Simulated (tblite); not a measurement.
# How the settings of tblite move a run on RbBr

Simulated with tblite 0.8.0. This is a test of settings. The cell began as a measured structure and was relaxed with r2SCAN in plane waves (unnamed code). All runs are without spin polarisation.

Space group Fm-3m (No. 225), cubic; conventional cell a = 6.922 Å, 41.45 Å³ an atom. Around Rb lie 6 Br at 3.46 Å; around Br lie 6 Rb at 3.46 Å.

The base run uses GFN1-xTB on a cluster of 64 atoms.

```python
import json
from ase import Atoms
from ase.build import make_supercell
from ase.units import Bohr, GPa, Hartree
from tblite.interface import Calculator

atoms = Atoms(['Rb', 'Br'],
              cell=[[0.0, 3.46083209, 3.46083209], [3.46083209, 0.0, 3.46083209], [3.46083209, 3.46083209, 0.0]],
              scaled_positions=[[0.0, 0.0, 0.0], [0.5, 0.5, 0.5]],
              pbc=True)
cluster = make_supercell(atoms, [[-2, 2, 2], [2, -2, 2], [2, 2, -2]])
calc = Calculator('GFN1-xTB', cluster.numbers, cluster.positions / Bohr, lattice=cluster.cell[:] / Bohr, periodic=cluster.pbc)
calc.set('temperature', 0.02 / Hartree)
calc.set('max-iter', 150)
res = calc.singlepoint()
levels = res.get('orbital-energies') * Hartree
nv = round(res.get('orbital-occupations').sum() / 2)
cells = len(cluster) // len(atoms)
out = {'energy_per_cell': res.get('energy') * Hartree / cells, 'homo': levels[nv - 1], 'lumo': levels[nv],
       'stress': (-res.get('virial') * Hartree / cluster.get_volume() / GPa).tolist(), 'charges': res.get('charges')[:len(atoms)].tolist(), 'electrons': 2 * nv / cells}
json.dump(out, open('results.json', 'w'))
for key, value in out.items():
    print(key, value)
```

Command: `python run.py`. It took 3.5 s on 1 thread of Intel(R) Xeon(R) Platinum 8488C (Sapphire Rapids), with other jobs on the host, peak memory 0.12 GiB.

It converged with a gap of 1.13 eV and a pressure of -3.05 GPa (positive in compression). xTB was fitted to molecules, so gaps, charges and pressures of solids can be far off.

Each further run moved one setting: temperature (electronic temperature in eV); mixer-damping (damping of the charge mixer); accuracy (scale of the thresholds); cluster (size of the cluster in conventional cells). Changes are from the base run, which isn't itself converged in every setting; energies of another Hamiltonian, functional, basis or charge aren't compared, and those at a high electronic temperature are mostly its entropy term.

```
                          setting  how it ended  gap change (eV)  energy change (meV/atom)  pressure change (GPa)  time (s)
                temperature = 0.1     converged             0.01                      -0.1                   0.01       3.6
              mixer-damping = 0.7     converged             0.00                       0.0                   0.00       3.8
                  accuracy = 10.0     converged             0.00                       0.0                   0.00       3.4
cluster = 1x1x1 (poor on purpose)     converged             0.21                    -140.5                   0.59      0.64
```

temperature = 0.1 changes nothing that matters here. mixer-damping = 0.7 changes nothing that matters here. accuracy = 10.0 changes nothing that matters here.

The runs are scalar-relativistic, without spin-orbit coupling.
